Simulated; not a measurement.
ScGa3:

```xyz
4
Lattice="4.0950 0.0000 0.0000 0.0000 4.0950 0.0000 0.0000 0.0000 4.0950" Properties=species:S:1:pos:R:3 pbc="T T T"
Ga    2.0475    2.0475    0.0000
Ga    2.0475    0.0000    2.0475
Ga    0.0000    2.0475    2.0475
Sc    0.0000    0.0000    0.0000
```

Base run:

* Program: an electronic-structure code
* Functional: PBEsol
* Potentials or basis: all-electron LAPW, scalar-relativistic
* Cutoff: 197 eV
* Density cutoff: 787 eV
* Basis error allowed: 0.002 eV/atom
* k mesh: 7 × 7 × 7
* Occupations: fermi-dirac, width 0.05 eV
* Spin: no spin polarisation

Its results: pressure -2.6 GPa.

Q: The run is repeated on the same cell with these changes: functional from PBEsol to LDA. What comes out?

A: Pressure -5.4 GPa.

LDA binds more tightly than PBEsol, so the same cell stands under less pressure.

Not every run made on this cell is shown here.

Time and hardware: of two timed runs behind this (inputs of 4 atoms), the shorter needed 15 s of wall time and the longer 16 s, on 2 threads of AMD EPYC (Zen 3). The hosts were shared, and the program was a development build.
